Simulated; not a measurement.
**ZrCl: single point with HSE06 form with a typed share of exact exchange**

ZrCl:

```
Zr Cl
1.0
     1.70500    0.98438    8.88667
    -1.70500    0.98438    8.88667
     0.00000   -1.96876    8.88667
Zr Cl
2 2
Direct
  0.87240 0.87240 0.87240
  0.12760 0.12760 0.12760
  0.62920 0.62920 0.62920
  0.37080 0.37080 0.37080
```

| Property | Result |
| --- | --- |
| Program | unnamed code |
| Task | single point |
| Functional | HSE06 form with a typed share of exact exchange |
| Potentials or basis | built-in PAW |
| Cutoff | 420 eV (not typed: the program's choice for these potentials) |
| k mesh | 5 × 5 × 5 |
| Occupations | fermi-dirac, width 0.05 eV |
| Spin | no spin polarisation |

```
Pressure               : -1.8 GPa
Largest force          : 6.308 eV/Å
Band gap on the k mesh : none (metal or under the smearing width)
```

Forces in eV/Å, atoms in the order of the input:
```
Zr   0.000  0.000  6.308
Zr   0.000  0.000 -6.308
Cl   0.000  0.000 -4.950
Cl   0.000  0.000  4.950
```

Stress tensor (GPa, compression positive):
```
 1.53  0.00  0.00
 0.00  1.53  0.00
 0.00  0.00 -8.51
```

Levels at points of the mesh, in eV from the Fermi level:
```
           k point  band 17  band 18  band 19  band 20  band 21  band 22
(0.00, 0.00, 0.00)    -2.18    -2.18     0.01     0.01     0.51     0.51
```

Wall time 34 s on 1 × NVIDIA H100 80GB HBM3 with 2 threads of AMD EPYC 7R13 Processor (Zen 3), with other jobs on the host, peak memory 3.1 GiB.

Caveat: the k mesh is coarse (spacing up to 0.43 Å⁻¹), so the values aren't converged, least of all with exact exchange; the PAW data sets come from PBE, with cores solved anew for the run's functional, which leaves a small shift of forces and pressure; forces of over 1 eV/Å show positions far from the minimum, so gaps and moduli don't describe the material at rest; the thresholds are loose for stress.
